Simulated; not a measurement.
From the elastic tensor of AlP at 8 GPa (stress–strain coefficients) to moduli and sound speeds

All numbers below come from DFT PBE, scalar-relativistic, plane waves, PAW. Settings: 420 eV plane-wave cutoff, Γ-centred 10×10×10 mesh, fixed occupations. No spin polarisation.

The structure is cubic, space group F-43m (No. 216). Conventional cell: a = 5.360 Å, b = 5.360 Å, c = 5.360 Å, α = 90.00°, β = 90.00°, γ = 90.00°. Around Al (site symmetry -43m) lie 4 P at 2.32 Å. P (site symmetry -43m) has 4 Al at 2.32 Å as nearest neighbours.

Relaxed-ion constants (GPa, on the Cartesian axes of the calculation):
C11 = 153.7, C12 = 94.5, C13 = 94.5, C22 = 153.7, C23 = 94.5, C33 = 153.7, C44 = 61.9, C55 = 61.9, C66 = 61.9 GPa; the others vanish.

Density 2.500 g/cm³; 2 atoms in 38.49 Å³.

The values that follow are for a polycrystal of randomly turned grains, by Hill's mean where one number stands.

| Item | Value |
| --- | --- |
| Bulk modulus, Voigt / Reuss / Hill | 114.2 / 114.2 / 114.2 GPa |
| Shear modulus, Voigt / Reuss / Hill | 49.0 / 43.1 / 46.1 GPa |
| Young's modulus | 122 GPa |
| Poisson ratio | 0.322 |
| Pugh ratio B/G | 2.48 |
| Universal anisotropy index | 0.68 |
| Longitudinal and transverse sound speeds | 8382 and 4293 m/s |
| Debye temperature from the mean sound speed | 534 K |

Cost: 1 run of about 0.5 core-minutes, on AMD EPYC 9R45 (Zen 5) (shared hosts).

Compressed AlP resists a change of volume far better than a change of shape, and its shear stiffness depends strongly on direction. C44 is well above half the difference between C11 and C12, so the crystal is stiffest in tension along the ⟨111⟩ bond directions and softest along the cube axes. Tetragonal shear is opposed mainly by the weak bond-bending forces of the open sp³ network, whereas the shear governed by C44 also stretches bonds, even after the sublattices relax. Pressure probably widens the gap between bulk and shear modulus, since shorter bonds raise the central repulsion more than the angular stiffness. The Pugh ratio of 2.48 is therefore no sign of ductility: the criterion was drawn from metals, while plasticity here is limited by breaking directional bonds as dislocations move. The constants satisfy the conditions for stability against small homogeneous strains at this pressure, but they don't settle whether zinc blende is still favoured over the denser, six-coordinate NiAs-type phase known for compressed AlP.
